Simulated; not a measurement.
**One geometry of NiO₂, one setting changed: functional**

Method: plane-wave DFT with PAW. The atoms stay where they are, in a cell that isn't relaxed at these levels; pressure is positive in compression.

```
CELL_PARAMETERS angstrom
2.43770 -1.40705 0.00000
2.43770 1.40705 0.00000
-1.60732 0.00000 4.52531
ATOMIC_POSITIONS crystal
Ni 0.00000 0.00000 0.00000
O 0.73800 0.73800 0.23100
O 0.26200 0.26200 0.76900
```

```
occupation rule : Gaussian smearing, 0.02 eV
spin treatment  : unpolarised
```

| functional | mesh | cutoff (eV) | gap on mesh (eV) | P (GPa) | largest force (eV/Å) |
| --- | --- | --- | --- | --- | --- |
| r2SCAN | 12×12×6 | 500 | 1.15 | -18.4 | 2.226 |
| PBE | 12×12×6 | 420 | 0.75 | -10.0 | 1.766 |

Task: What do the runs give for LDA, PBEsol?

Result: They give:

| functional | mesh | cutoff (eV) | gap on mesh (eV) | P (GPa) | largest force (eV/Å) |
| --- | --- | --- | --- | --- | --- |
| LDA | 12×12×6 | 420 | 0.61 | -23.9 | 2.441 |
| PBEsol | 12×12×6 | 420 | 0.68 | -17.4 | 2.117 |

Time and hardware: 4 timed runs behind this (inputs of 3 atoms) took 3.9 to 43 s of wall time each, on one thread of Intel Xeon 6975P-C (Granite Rapids) or Intel Xeon at 2.5 GHz (Skylake/Cascade Lake). The hosts were shared, so the times are rough. The program was a development build.
